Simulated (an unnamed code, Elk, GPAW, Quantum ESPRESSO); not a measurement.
# Equation of state of PdCu under PBEsol

```yaml
crystal:
  lattice:
    - [2.98800, 0.00000, 0.00000]
    - [0.00000, 2.98800, 0.00000]
    - [0.00000, 0.00000, 2.98800]
  atoms:
    - { symbol: Pd, position: [0.50000, 0.50000, 0.50000] }
    - { symbol: Cu, position: [0.00000, 0.00000, 0.00000] }
```

The cell was scaled at fixed shape and fractions and run with Quantum ESPRESSO, GBRV 1.5 PBEsol, cutoff 762 eV; PBEsol, k mesh 9 × 9 × 9 on the cell of 2 atoms, fermi-dirac occupations of 0.05 eV, no spin polarisation, no spin-orbit coupling. Energies are those that the program minimises, any entropy of the smearing included. For a metal such a mesh isn't converged to the digits shown.

| V (Å³/atom) | energy over the lowest row (meV/atom) |
| --- | --- |
| 12.5383 | 11.87 |
| 12.8051 | 2.41 |
| 13.0719 | 0.00 |
| 13.3386 | 3.81 |
| 13.6054 | ? |
| 13.8722 | 27.21 |
| 14.1390 | 45.52 |

Problem. Fit the third-order Birch-Murnaghan form, give V0, B0 and B′, and predict the energy left open.

Solution. With y = (V0/V)^(2/3), E = E0 + (9 V0 B0/16) [(y - 1)³ B′ + (y - 1)² (6 - 4y)]. Least squares through the rows shown give V0 = 13.0361 Å³/atom, E0 = -0.06 meV, B0 = 185.4 GPa (1 eV/Å³ = 160.218 GPa) and B′ = 5.26, with a largest miss of 0.02 meV. At V = 13.6054 the form with these constants gives 13.10 meV; the run gave 13.11 meV an atom. Other set-ups at this level, from all their volumes (Å³/atom, GPa): Elk, all-electron APW+lo, large basis: V0 12.987, B0 185.2; GPAW, PAW data sets generated for this functional: V0 13.085, B0 181.7; the unnamed code, all-electron LAPW, scalar-relativistic: V0 12.991, B0 185.2.

Wall times with 2 atoms in the input: PBEsol equation of state in the unnamed code, 2.8 min on one thread, on Arm Neoverse processors. The times give a sense of scale. The hosts were shared, so the times are rough. The unnamed code was a development build. Quantum ESPRESSO was version 7.5.
